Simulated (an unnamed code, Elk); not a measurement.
**Code against code: Pb (Fm-3m)**

```
Pb
1.0
     0.00000    2.47502    2.47502
     2.47502    0.00000    2.47502
     2.47502    2.47502    0.00000
Pb
1
Direct
  0.00000 0.00000 0.00000
```

Cell and positions are as listed in the database, not relaxed. Both programs use LDA, scalar-relativistic bands, a 10×10×10 mesh for the density and a 16×16×16 mesh for the levels. Elk 11.2.3 with local patches: APW+lo, RKmax 7.5, extra and conduction local orbitals on the fine mesh. The unnamed code: LAPW with a basis error target of 1 meV/atom.

Problem. How do the interband spectra along x compare, as means of ε₂ over windows of 3 eV (independent particles; Gaussian lines of σ = 0.15 eV in the unnamed code, Lorentzian lines of half width 0.11 eV in Elk)?

Solution. 

```
window (eV)   Elk  unnamed  unnamed/Elk
     3 to 6  4.42    4.22        0.95
     6 to 9  0.96    0.92        0.95
    9 to 12  0.78    0.77        0.98
   12 to 15  0.33    0.32        0.96
   15 to 18  0.35    0.33        0.94
```

Lorentzian tails move some weight between windows, most of all next to a gap or a strong peak.

Problem. And the Drude plasma energy along x?

Solution. Elk's sum at the mesh points (smearing 0.11 eV) gives 9.30 eV, the unnamed code's at the mesh points (smearing 0.027 eV) 9.33 eV, and a sum over the unnamed code's slopes with each state quadratic over its cell 9.37 eV. Sums at mesh points hang on mesh and smearing, so their spread is mostly sampling and not basis.

Known limits: no spin-orbit coupling on heavy atoms; these sums move with the mesh, by several per cent and more for small sheets.

Wall time: LDA band structure in the unnamed code, 18 s, on one thread of AMD EPYC 9R45 (Zen 5). The hosts were shared, and the unnamed code was a development build.
